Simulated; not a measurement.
**BN: the effect of functional**

BN:

```xyz
2
Lattice="2.5247 0.0000 0.0000 -1.2550 2.1906 0.0000 -0.6348 -1.0953 3.0426" Properties=species:S:1:pos:R:3 pbc="T T T"
N     0.6453   -0.3508    2.9969
B     1.2379    2.1525    0.0055
```

The cell comes from a database or a generator and needn't be the stable form of this composition.

The cell isn't the ideal one: volume scaled by 1.02.

Alike in all runs:

```yaml
Program: an electronic-structure code
Task: single point
Potentials_or_basis: all-electron LAPW, scalar-relativistic
Basis_error_allowed: 0.001 eV/atom
k_mesh: 13 × 13 × 9
Occupations: fermi-dirac, width 0.05 eV
Spin: no spin polarisation
```

```csv
functional,cutoff,gap on the mesh (eV),pressure (GPa),largest force (eV/Å)
LDA,554 eV (chosen from the basis error),2.65,-8.8,2.59
PBEsol,552 eV (chosen from the basis error),?,?,?
r2SCAN,552 eV (chosen from the basis error),3.29,-4.5,2.62
```

Question: What does the run with functional PBEsol give?

Answer: gap on the mesh 2.72 eV; pressure -3.6 GPa; largest force 2.62 eV/Å.

Caveats: an odd mesh through Γ misses points on the zone boundary, where band edges often lie; forces of over 1 eV/Å show positions far from the minimum, so gaps and moduli don't describe the material at rest.

Wall times with 2 atoms in the input: PBEsol single point, 33 s; r2SCAN single point, 34 s; LDA single point, 38 s. They ran on one thread of AMD EPYC 9R45 (Zen 5). Launch command: `dft run input.yaml --threads 1 --pin off --max-ram 3072MiB --backend cpu --events-out ev --progress --plain --runs-dir out`. This isn't a like-for-like benchmark. The hosts were shared with other jobs. The program was a development build.
